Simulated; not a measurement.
Bulk crystal (WO3) after relaxation:

```
W O
1.0
     5.34298    0.00000    0.00000
     0.00000    5.34298    0.00000
     0.00000    0.00000    4.01460
W O
2 6
Direct
  0.50000 0.00000 0.93136
  0.00000 0.50000 0.06864
  0.25000 0.75000 0.00000
  0.75000 0.75000 0.00000
  0.75000 0.25000 0.00000
  0.25000 0.25000 0.00000
  0.50000 0.00000 0.49502
  0.00000 0.50000 0.50498
```

Miller indices refer to the conventional cell of P4/nmm (No. 129), a = 5.343 Å, b = 5.343 Å, c = 4.015 Å, α = 90.00°, β = 90.00°, γ = 90.00°. The bulk's gap is 0.62 eV.

Consider the (101) slab of 17 planes, 12.8 Å thick with 15 Å of vacuum as cut; outer planes O (top) and O (bottom), all atoms relaxed.

All numbers below come from an electronic-structure code, DFT PBE, scalar-relativistic, plane waves, PAW. Cutoff 420 eV; k points 5×4×1 on the computed 34-atom cell (Γ-centred); Gaussian smearing, width 0.05 eV; no spin polarisation. A dipole correction removes the field between periodic images along c.

The slab isn't stoichiometric (W4O13), so its surface energy depends on the chemical potentials; it is given with the excess atoms taken from the element's standard state, a limit at which the compound may itself be unstable, so the figure can be too low.

Q: Give the surface energy with the excess atoms taken from the elements.

A: 0.75 J/m².

Q: Predict the gap of the slab on the mesh.

A: 0.05 eV.

Q: Give the bulk valence band top under the vacuum level.

A: 8.31 eV.

Q: Estimate the bulk conduction band bottom under the vacuum level.

A: 7.69 eV.

Q: The top two planes lie 0.905 Å apart in the bulk. How does relaxation change this?

A: The spacing becomes 1.463 Å (+61.8 %).

Spin-orbit coupling is left out, which matters for the bands of heavy elements. The gap is read on a mesh, which can miss the band edges, so it can be too wide. Spin polarisation was left out, and a magnetic state may lie lower. Gaps are read on the k points sampled, so a band crossing between them can be missed.

The reference crystal is a form of WO3, which isn't its usual structure.

Run times: 6 of the runs behind this took 3.5 s to 13 min of wall time each (median 32 s), on 1 to 4 threads of Intel Xeon Platinum 8259CL (Skylake/Cascade Lake) or Intel Xeon Platinum 8488C (Sapphire Rapids), where recorded. Among them: PBE cell relaxation (8 atoms), 25 s on 4 threads; PBE single point (2 runs, 8 to 34 atoms), 7.1 to 88 s each on 4 threads; PBE relaxation (34 atoms), 13 min on 4 threads. The times give a sense of scale, and aren't a controlled comparison. Some hosts were shared, and the program was a development build.
